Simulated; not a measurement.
CuPd (Skaergaardite):

```
Pd Cu
1.0
     2.98800    0.00000    0.00000
     0.00000    2.98800    0.00000
     0.00000    0.00000    2.98800
Pd Cu
1 1
Direct
  0.49951 0.48933 0.50695
  0.98603 0.98765 0.99459
```

The cell isn't the ideal one: atoms moved at random, drawn with an rms of 0.05 Å.

Below is the output of the program for this cell. Logs are shortened: lines on timing, memory, paths and dates and some standing lists are left out, and cuts for length are marked.

```text
Warning: RAYON_NUM_THREADS=2 ignored (pool sized by the plan → 2); use --threads N
Engine: dft, x86_64-unknown-linux-gnu
Pseudopotentials: kind: paw
Pseudopotential: Pd, paw, valence charge 18, recommended cutoff 420 eV (normal), Pd.paw
Pseudopotential: Cu, paw, valence charge 19, recommended cutoff 420 eV (normal), Cu.paw
Functional definition: PBEsol
  exchange = pbesol_x
  correlation = pbesol_c
Crystal: 2 atoms, lattice volume = 26.677 Å³
Basis set: ecut = 420 eV, 485 PW (Γ), exchange–correlation on 40×40×40 points (8 copies of the dense FFT grid, shifted against one another)
Bands: 23, of which v1, the nominal top of the filled ones, is band 19 counted from 1 (18 counted from 0)
Symmetry: 1 space group operations
Space group: P1 (ITA 1), of the structure as read, at distance tolerance 3.0e-5 Å
k-points: 365 of 729 (time reversal used)
Non-local potential: Pd, projectors of the file, l = 0: 2, l = 1: 2, l = 2: 2, l = 3: 1
Non-local potential: Cu, projectors of the file, l = 0: 3, l = 1: 2, l = 2: 3, l = 3: 1
PAW form: soft (Blöchl's): semilocal exchange-correlation on the pseudo side does not see the compensation charge
PAW frozen core: Pd, regenerated for the run's functional, and the local potential with it (the file was generated under x = pbe(κ = 0.804, μ = 0.2195149727645171), c = pbe(β = 0.06672455060314922))
PAW frozen core: Cu, regenerated for the run's functional, and the local potential with it (the file was generated under x = pbe(κ = 0.804, μ = 0.2195149727645171), c = pbe(β = 0.06672455060314922))
PAW one-centre angular grid: Pd, 590 points (default); XC on 64 Gauss nodes
PAW one-centre angular grid: Cu, 590 points (default); XC on 64 Gauss nodes
Initial density: superposition of atomic densities (neutral atoms: chi_scale 0, normalization atom), corrected by the library's trained network
Initial wavefunctions: pseudopotential atomic-orbital guess
Functional: x = pbesol(κ = 0.804, μ = 0.12345679012345678), c = pbesol(β = 0.046)
SCF iter   1: F=—  HF=-13495.624043 eV  |F-HF|=—  |Δ(HF+E_count)|=         —  Δρ=1.53e-2  dr2=3.70e-2  ethr=1.77e-3  ⟨swp⟩=5.9  Hψ=34171  notcnv=0
preconditioner: auto → none  [metal: Δε(μ)=0.009 eV  Ē_g=10.567 eV  σ=0.050 eV  W_gap=0.04  n_scr=6 (ndim 8)  ℏωp=32.9 eV  f_vac=0.000  D(μ)=1.71/eV (n_scr^D=18)  sad-step TF]
SCF iter   2: F=—  HF=-13495.617310 eV  |F-HF|=—  |Δ(HF+E_count)|=   6.73e-3  Δρ=4.81e-3  dr2=5.27e-3  ethr=1.00e-4  ⟨swp⟩=2.4  Hψ=16385  notcnv=0  defer=80
SCF iter   3: F=—  HF=-13495.616144 eV  |F-HF|=—  |Δ(HF+E_count)|=   1.17e-3  Δρ=1.02e-3  dr2=1.30e-4  ethr=1.43e-5  ⟨swp⟩=2.4  Hψ=13001  notcnv=0  defer=80
SCF iter   4: F=—  HF=-13495.616112 eV  |F-HF|=—  |Δ(HF+E_count)|=   3.21e-5  Δρ=2.03e-4  dr2=9.78e-6  ethr=3.50e-7  ⟨swp⟩=1.6  Hψ=9789  notcnv=0  defer=80
SCF iter   5: F=—  HF=-13495.616081 eV  |F-HF|=—  |Δ(HF+E_count)|=   3.08e-5  Δρ=2.88e-5  dr2=1.49e-7  ethr=2.64e-8  ⟨swp⟩=2.4  Hψ=11753  notcnv=0  defer=80
SCF iter   6: F=-13495.616081 eV  HF=-13495.616081 eV  |F-HF|=5.78e-10  |Δ(HF+E_count)|=   3.15e-8  Δρ=2.17e-6  dr2=6.90e-10  ethr=2.70e-10  ⟨swp⟩=8.2  Hψ=50796  notcnv=0
SCF 1 converged in 6 iterations: F = -13495.616081 eV  dr2 = 6.90e-10
  greatest PAW one-centre occupation: 1.000 electrons in one spin orbital (limit 2), on the Cu atom at site 1 (counted from 0), in its partial waves of l = 0
SCF converged after 6 iterations
Free energy (F): -13495.616081 eV
Harris-Foulkes:  -13495.616081 eV  (|F-HF|=5.78e-10)
Internal energy: -13495.601747 eV  (E = F + TS)
E sigma→0 (E₀):  -13495.608914 eV
Entropy (-TS):   -0.014333 eV (-7.167 meV/atom)
Fermi energy:    17.783902 eV
--- Per-component energies (eV) ---
  E_band       = -490.836355
  E_kinetic    = 814.032127
  E_local      = -5890.344423  (includes V_loc(G=0)·N_el)
  E_nonlocal   = 612.690784
  E_hartree    = 2540.397879
  E_xc         = -256.478706
  E_vxc        = -326.259923  (∫ρ·V_xc dr)
  E_paw        = -5312.726878  (= ΣΔE_a)
  E_vpaw       = -781.751342  (= ΣTr[D̂ρ^β])
  E_aug_tail   = 0.000441  (compensation charges beyond the density's cutoff)
  E_ewald      = -6003.681698
  E_core_change = 0.508726  (= ΣΔE_core)
  E_smearing   = -0.014333  (= −TS)
  E_closure    = -0.000000  (closes the sum)
  Σ components = -13495.616081   (vs F -13495.616081, Δ=0.00e0)
--- Forces (eV/Å), atoms counted from 1 ---
  atom   1  Pd    -0.25982409    -0.03274276    -0.23857991
  atom   2  Cu     0.25983624     0.03274362     0.23859184
  max |Σ_I F_I| component: 1.21e-5 eV/Å
--- Stress (GPa, compression-positive) ---
       -4.356531       0.028644       0.208530
        0.028644      -4.224583       0.026306
        0.208530       0.026306      -4.335314
  P = ⅓ Tr σ = -4.3055 GPa (-43.055 kbar)
--- Band table (eV; the first three rows and the last of 365) ---
  k-point 0: bands = ["-93.6031", "-65.9256", "-51.1308", "-51.1303", "-51.1286", "-31.6387", "-31.6384", "-31.6367", "9.9540", "13.2673", "13.2727", "15.3543", "15.3701", "15.3719", "16.6969", "16.7044", "17.6645", "17.6658", "17.6782", "26.6717", "26.6816", "26.6841", "33.7477"]
  k-point 1: bands = ["-93.6031", "-65.9249", "-51.1313", "-51.1303", "-51.1289", "-31.6487", "-31.6378", "-31.6367", "10.1911", "13.3624", "13.3891", "15.3589", "15.3688", "15.4260", "16.6019", "16.7380", "17.4552", "17.4570", "17.6043", "25.3419", "27.1532", "27.1634", "33.5817"]
  k-point 2: bands = ["-93.6030", "-65.9232", "-51.1333", "-51.1301", "-51.1290", "-31.6762", "-31.6358", "-31.6347", "10.8718", "13.6313", "13.6830", "15.3685", "15.3802", "15.5992", "16.3140", "16.8413", "16.9542", "16.9647", "17.4144", "22.9083", "28.4486", "28.4534", "33.1546"]
  k-point 364: bands = ["-93.6027", "-65.9186", "-51.1374", "-51.1306", "-51.1297", "-31.7252", "-31.6416", "-31.6407", "13.1704", "13.8578", "14.4950", "14.9488", "15.3170", "15.5196", "16.0468", "16.1480", "16.6726", "17.1874", "17.5064", "19.3661", "30.0949", "30.1451", "32.1883"]
```

Write the input and the command behind it.

Single point with PBEsol, no spin polarisation. The files as run (others can give the same):

input.yaml
```yaml
crystal:
  lattice:
    - [2.988, 0.0, 0.0]
    - [0.0, 2.988, 0.0]
    - [0.0, 0.0, 2.988]
  atoms:
    - { symbol: Pd, position: [0.499515, 0.489333, 0.506951] }
    - { symbol: Cu, position: [-0.013969, -0.012353, -0.005415] }
hamiltonian:
  xc: pbesol
  pseudopotentials: { kind: paw }
kpoints:
  mp_grid: { grid: [9, 9, 9] }
scf:
  occupations: { method: fermi_dirac, width: 0.05 }
output:
  forces: true
  stress: true
  eigenvalues: true
  write_density: true
  write_potential: true
  elf: true
  volumetric_format: npy
```

Potentials or basis: built-in PAW.
The run is started by
```sh
$ dft run input.yaml --threads 2 --pin off --max-ram 5632MiB --backend cpu --events-out ev --progress --plain --runs-dir out
```

Caveat: the PAW data sets come from PBE, with cores solved anew for the run's functional, which leaves a small shift of forces and pressure.
